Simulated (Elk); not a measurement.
# Ni L3-edge absorption of NiO$_{2}$

```
Ni O
1.0
     1.39988    0.80822    4.79446
    -1.39988    0.80822    4.79446
     0.00000   -1.61644    4.79446
Ni O
1 2
Direct
  0.00000 0.00000 0.00000
  0.73204 0.73204 0.73204
  0.26796 0.26796 0.26796
```

Atom numbers follow the list: Ni1, O2, O3.

Structure from Materials Project entry mp-25210 (possibly hypothetical), not relaxed further.

Method: DFT, PBE, all-electron APW+lo, Dirac cores, scalar-relativistic bands with second-variational spin-orbit coupling in Elk 11.2.3 with local patches.

Settings: a Γ-centred 10×10×10 k mesh, Fermi–Dirac smearing of 0.272 eV, R·Kmax = 8 on the mean sphere radius, lmax = 10, no spin polarisation; no run of a second program bears this one out, and levels, gaps and moments can depend on Elk's basis and start; second-variational spin–orbit splittings of p shells run somewhat low.

The Ni 2p shell is put among the bands by a local orbital, and Im ε is summed over dipole transitions between independent particles: no core hole and no many-body shifts, Lorentzian width 0.27 eV, then smoothed by a Gaussian of σ = 0.45 eV. The mean is that of the xx, yy and zz components. Energies count from the threshold (the core level to the lowest empty state), 833 eV on the Kohn–Sham scale; measured edges lie higher. Transitions from the deeper spin–orbit partner start 17.3 eV higher and lie outside the range shown. Heights depend on the basis. Peak positions grow less certain, by 1 to 2 eV, past some 12 eV over an onset, and fine ripples come from the finite k mesh.

Problem. Where do the distinct peaks (prominence of 5 units or more within the range shown) of the orientation-averaged spectrum lie (height, with the largest as 100)?

Solution. 0.7 eV (100).

Problem. Tabulate the spectrum, scaled to 100 at the maximum of the mean.

Solution. 
| E − threshold (eV) | mean | E ∥ x | E ∥ y | E ∥ z |
| --- | --- | --- | --- | --- |
| -1.4 | 7 | 7 | 7 | 7 |
| -0.2 | 39 | 41 | 41 | 34 |
| 0.9 | 97 | 100 | 100 | 90 |
| 2.0 | 20 | 20 | 20 | 19 |
| 3.1 | 4 | 4 | 4 | 3 |
| 4.2 | 2 | 2 | 2 | 1 |
| 5.4 | 1 | 1 | 1 | 1 |
| 6.5 | 1 | 1 | 1 | 1 |
| 7.6 | 1 | 1 | 1 | 1 |
| 8.7 | 1 | 1 | 1 | 1 |
| 9.8 | 1 | 1 | 1 | 1 |
| 10.9 | 1 | 1 | 1 | 2 |
| 12.1 | 2 | 2 | 2 | 3 |
| 13.2 | 4 | 3 | 3 | 6 |
| 14.3 | 5 | 4 | 4 | 6 |
| 15.4 | 10 | 10 | 10 | 9 |

Timing: the Elk run behind this (3 atoms in its input) took 31 min of wall time on one thread (processor not recorded). Launch command: `OMP_NUM_THREADS=1 elk`.
